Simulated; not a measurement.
**NbInS$_{2}$: all-electron results**

```yaml
crystal:
  lattice:
    - [3.37706, 0.00000, 0.00000]
    - [-1.68853, 2.92462, 0.00000]
    - [0.00000, 0.00000, 8.20075]
  atoms:
    - { symbol: Nb, position: [0.00000, 0.00000, 0.50000] }
    - { symbol: In, position: [0.00000, 0.00000, 0.00000] }
    - { symbol: S, position: [0.33333, 0.66667, 0.69112] }
    - { symbol: S, position: [0.33333, 0.66667, 0.30888] }
```

Atoms are numbered in the order listed.

Structure from Materials Project entry mp-20621 (possibly hypothetical), not relaxed further.

No spin–orbit coupling, which matters for the heavy atoms here.

Methods: DFT, r2SCAN, all-electron LAPW, scalar-relativistic; DFT, r2SCAN, PAW with the program's default frozen-core files, scalar-relativistic.

For LAPW: a Γ-centred 14×14×5 k mesh, Fermi–Dirac smearing of 0.05 eV, basis error target 1 meV/atom, no spin polarisation. PAW takes a cutoff of 500 eV at this cell (files made with PBE, cores remade for this functional). The runs share mesh, smearing and spin set-up. Values come from LAPW unless marked.

```yaml
Pressure_at_this_cell: -0.96 GPa
Band_gap: "none: bands cross the Fermi level, a metal"
Stress_xx_yy_zz_compression_positive: -1.04, -1.04, -0.81 GPa
Largest_force: 0.0063 Ry/bohr on S3
Density_of_states_at_the_Fermi_level_0.2_eV_bin: 1.22 states/eV per cell
Löwdin_charges_with_0.18_e_of_the_cell_spilling_out_of_the_atomic_basis_so_their_sizes_and_signs_hang_on_that_basis: Nb1 0.39, In2 0.19, S3 -0.20 e
Bader_charges_from_the_PAW_run: Nb1 +1.56, In2 +0.54, S3 -1.05 e
Volume_per_atom: 136.6 bohr³
```

Of two timed runs behind this (inputs of 4 atoms), the shorter took 77 s of wall time and the longer 2.6 min, on one thread (processor not recorded). Launch command: `dft run input.yaml --threads 1 --pin off --max-ram 4096MiB --backend cpu --events-out ev --progress --plain --runs-dir out`. The program was a development build.
